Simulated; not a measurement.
## Does relaxation matter for the field gradients of Ba2SiO4?

Start: an entry of the Crystallography Open Database (COD), atoms as given.

```cif
data_Ba2SiO4
_symmetry_space_group_name_H-M 'Pnma'
_symmetry_Int_Tables_number 62
_cell_length_a 7.5130
_cell_length_b 5.7720
_cell_length_c 10.2250
_cell_angle_alpha 90.000
_cell_angle_beta 90.000
_cell_angle_gamma 90.000
loop_
_atom_site_label
_atom_site_type_symbol
_atom_site_symmetry_multiplicity
_atom_site_Wyckoff_symbol
_atom_site_fract_x
_atom_site_fract_y
_atom_site_fract_z
Ba1 Ba 4 c 0.8232 0.7500 0.0761
Ba5 Ba 4 c 0.0123 0.7500 0.7046
Si Si 4 c 0.7376 0.7500 0.4445
O13 O 4 c 0.9512 0.7500 0.4322
O17 O 4 c 0.6764 0.7500 0.6019
O21 O 8 d 0.6477 0.9676 0.3715
```

One atom of each set is listed.

The numbers come from a DFT calculation (PBE, plane waves and PAW, scalar-relativistic, 420 eV cutoff, Γ-centred 3×4×3 k-points, Fermi–Dirac smearing 0.02 eV).

The largest force at the start is 2.1 eV/Å. Relaxing the ions at fixed cell moves them by 0.401 Å at most (atom 23, O) and 0.317 Å rms. End positions:

Ba1 (0.8398, 0.7500, 0.0844)
Ba5 (0.0097, 0.7500, 0.6939)
Si (0.7720, 0.7500, 0.4210)
O13 (0.9902, 0.7500, 0.4147)
O17 (0.6947, 0.7500, 0.5732)
O21 (0.6912, 0.9837, 0.3506)

```csv
site,moved (Å),first shell before,first shell after,V_zz before (10²¹ V/m²),η before
Ba1,0.151,7 O at 2.66–2.90 Å; also 1 O at 3.22 Å,10 O at 2.63–3.24 Å; also 1 O at 3.56 Å,7.33,0.20
Ba5,0.111,1 O at 2.33 Å; also 4 O at 2.65–2.82 Å,9 O at 2.67–3.09 Å,-23.1,0.33
Si,0.353,4 O at 1.61–1.67 Å,4 O at 1.64–1.66 Å,-1.75,0.72
O13,0.343,1 Si at 1.61 Å,1 Si at 1.64 Å,3.38,0.16
O17,0.325,1 Si at 1.67 Å,1 Si at 1.66 Å,3.22,0.75
O21,0.401,1 Si at 1.61 Å,1 Si at 1.64 Å,2.98,0.51
```

(1) What are V_zz and η after the relaxation?

Answers

(1) 

| site | V_zz after | η after | change of V_zz |
| --- | --- | --- | --- |
| Ba1 | 6.23 | 0.69 | -1.10 |
| Ba5 | -9.65 | 0.93 | – |
| Si | 0.92 | 0.66 | – |
| O13 | 3.66 | 0.12 | +0.28 |
| O17 | 3.54 | 0.24 | +0.32 |
| O21 | 3.05 | 0.25 | +0.07 |

The largest change of V_zz along a kept axis is on Ba1, from 7.33 to 6.23. The whole tensor moves most on Ba5, by 23.13 along its most changed direction. In per cent, |V_zz| changes by -15 on Ba, +2 to +10 on O (all sites that start above 0.5, bar those whose gradient vanishes or changes sign or whose main axis turns by over 40°). Where |V_zz| stays above 0.1 and the axes keep their order, η moves most on O17, from 0.75 to 0.24. On Ba1, O13, O21 V_xx and V_yy change places (or their axes turn by over 50°), so the two values of η hide a larger change. On Ba5, Si the largest principal value lies along another axis in the second run, so the two V_zz can't be compared directly.

Without spin–orbit coupling (the program notes it for Ba) the gradients can shift by some per cent, and by up to a factor of two, as the program warns.

Run times: of two timed runs behind this (inputs of 28 atoms), the shorter needed 67 s of wall time and the longer 3.7 min, on one thread of Intel Xeon Platinum 8259CL (Skylake/Cascade Lake). Launch command: `dft run input.yaml --threads 1 --pin off --max-ram 3072MiB --backend cpu --events-out ev --progress --plain --runs-dir out`. The hosts were shared with other jobs. The program was a development build.
